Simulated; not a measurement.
## Fe3PO7 — quadrupolar parameters

The cell is a COD entry whose atoms were relaxed with PBE, the cell held.

```cif
data_Fe3PO7
_symmetry_space_group_name_H-M 'R3m:H'
_symmetry_Int_Tables_number 160
_cell_length_a 8.0060
_cell_length_b 8.0060
_cell_length_c 6.8630
_cell_angle_alpha 90.000
_cell_angle_beta 90.000
_cell_angle_gamma 120.000
loop_
_atom_site_label
_atom_site_type_symbol
_atom_site_symmetry_multiplicity
_atom_site_Wyckoff_symbol
_atom_site_fract_x
_atom_site_fract_y
_atom_site_fract_z
Fe Fe 9 b 0.1310 0.8690 0.4096
P P 3 a 0.0000 0.0000 0.0031
O5 O 3 a 0.0000 0.0000 0.2319
O6 O 9 b 0.8721 0.1279 0.5114
O9 O 9 b 0.2276 0.7724 0.6047
```

One atom of each set is listed; the run and its k-mesh use a cell of 11 atoms with edges of 5.16, 5.16, 5.16 Å.

The numbers come from a DFT calculation (PBE, plane waves and PAW, scalar-relativistic, collinear spin, 420 eV cutoff, Γ-centred 6×6×6 k-points, Fermi–Dirac smearing 0.02 eV). Start moments as typed (μB): 5 on each Fe, none on the rest. The program fits them to the shells of the files, so those used differ somewhat.

V_zz is the principal component of the electric field gradient with the largest magnitude, η = (V_xx − V_yy)/V_zz and C_Q = eQV_zz/h.

O-17: I = 5/2, Q = -25.58 mb. Quadrupole moments are those of Pyykkö's year-2017 table.

| site | atoms | first shell | V_zz (10²¹ V/m²) | η | C_Q (MHz) |
| --- | --- | --- | --- | --- | --- |
| Fe | 3 | 5 O at 1.89–2.19 Å | -5.20 | 0.07 | – |
| P | 1 | 4 O at 1.53–1.57 Å | 1.03 | 0.00 | – |
| O5 | 1 | 1 P at 1.57 Å, 3 Fe at 2.19 Å | 8.46 | 0.00 | -5.23 |
| O6 | 3 | 3 Fe at 1.89–1.93 Å; also 1 P at 3.09 Å | -3.74 | 0.18 | 2.31 |
| O9 | 3 | 1 P at 1.53 Å, 1 Fe at 1.89 Å, angle 152° | 9.65 | 0.03 | -5.97 |

An axis of threefold or higher order runs through P and O5, so V_zz lies along it and η is zero. At O6 V_zz stands upright on the plane through its three neighbours (within 1°). At O9 V_zz points along the shorter of its two bonds, to P (within 5°).

Fe, P have no stable isotope with a ground-state quadrupole moment in the table, so no C_Q is given.

At this cell the PBE pressure is 8 GPa, so with PBE the cell would grow if it were relaxed. Runs of this kind can end above the lowest electronic state. With these PAW files V_zz is typically within 2 to 3 % of all-electron values, but misses above 10 % occur on Fe. With a gap of 0.2 eV on this mesh, the gradients can still move by some per cent as the k-mesh gets denser. All moments are parallel here, as the start or the cell imposes; many such compounds order antiparallel, where fields and spin densities carried over to other atoms largely cancel. The magnetic order is the one that the run reached from its start moments, not necessarily the measured one; the program found signs of a lower order.

The relaxation (5 steps) took 55 s of wall time (3.1 min of CPU time) and 0.88 GiB at its peak, on 4 threads of Intel Xeon 6975P-C (Granite Rapids) (x86_64; 48 cores open to the job, memory cap 10.0 GiB, no GPU), a shared host with a load of 0.7 a core.
